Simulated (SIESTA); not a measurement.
# WO3 under changes of volume

One of the cells (14.987 Å³/atom); the others are scaled copies at fixed shape and fractional positions:

```
CELL_PARAMETERS angstrom
7.29800 0.00000 0.00000
-3.64900 6.32025 0.00000
0.00000 0.00000 3.89900
ATOMIC_POSITIONS crystal
W 0.00000 0.50000 0.00000
W 0.50000 0.50000 0.00000
W 0.50000 0.00000 0.00000
O 0.42400 0.21200 0.00000
O 0.21200 0.78800 0.00000
O 0.78800 0.57600 0.00000
O 0.57600 0.78800 0.00000
O 0.78800 0.21200 0.00000
O 0.21200 0.42400 0.00000
O 0.00000 0.50000 0.50000
O 0.50000 0.50000 0.50000
O 0.50000 0.00000 0.50000
```

| Property | Result |
| --- | --- |
| Program | SIESTA 5.4.2 |
| Functional | LDA |
| Potentials or basis | PseudoDojo 0.4 standard (LDA files) |
| Basis | DZP (energy shift 0.003 Ry; two zetas on semicore shells) |
| Grid cutoff | 800 Ry |
| Energy shift | 0.003 Ry |
| k mesh | 3 × 3 × 5 |
| Occupations | fermi-dirac, width 0.05 eV |
| Spin | no spin polarisation |

| volume (Å³/atom) | energy over the lowest point (meV/atom) | pressure (GPa) | gap on the mesh (eV) | largest force (eV/Å) |
| --- | --- | --- | --- | --- |
| 14.088 | 49.47 | 17.5 | 0.40 | 0.806 |
| 14.387 | ? | ? | ? | ? |
| 14.687 | 6.48 | 6.0 | 0.36 | 0.283 |
| 14.987 | 0.00 | 1.1 | 0.34 | 0.052 |
| 15.287 | 2.15 | -3.3 | 0.32 | 0.159 |
| 15.586 | 12.03 | -7.2 | 0.30 | 0.351 |
| 15.886 | 28.83 | -10.7 | 0.28 | 0.529 |

Problem. What does the run at 14.387 Å³/atom give?

Solution. Energy over the lowest point 22.58 meV/atom; pressure 11.4 GPa; gap on the mesh 0.38 eV; largest force 0.534 eV/Å.

Worked out: A Birch-Murnaghan fit of order 3 (a polynomial in V^(-2/3)) to the other rows has its minimum at 15.06 Å³/atom with B0 = V·E''(V) = 226 GPa and B' = 4.6 at fixed shape and positions, which overstates the stiffness. It gives 22.63 meV/atom at 14.387 Å³/atom, against the run's 22.58, and -dE/dV = 11.4 GPa, against 11.4. A straight line through the other rows of the gap, of slope -0.999 eV per unit of ln V, gives 0.38 eV, against the run's 0.38.

Energies are extrapolated to zero smearing.

Caveats: short orbitals over semicore shells can move pressures by several GPa; spin-orbit coupling is left out, which moves the levels of the heavy elements; an odd mesh through Γ misses points on the zone boundary, where band edges often lie; the basis of atomic orbitals isn't converged, which shifts pressures, moduli and gaps.

Run times: 7 timed runs behind this (LDA single point; inputs of 12 atoms) took 1.9 to 2.2 min of wall time each (median 2 min), on one thread of AMD EPYC 7R43 (Zen 3). Launch command of the longest: `siesta < WO3.fdf > WO3.out 2>&1`. The hosts were shared with other jobs, which can slow a run.
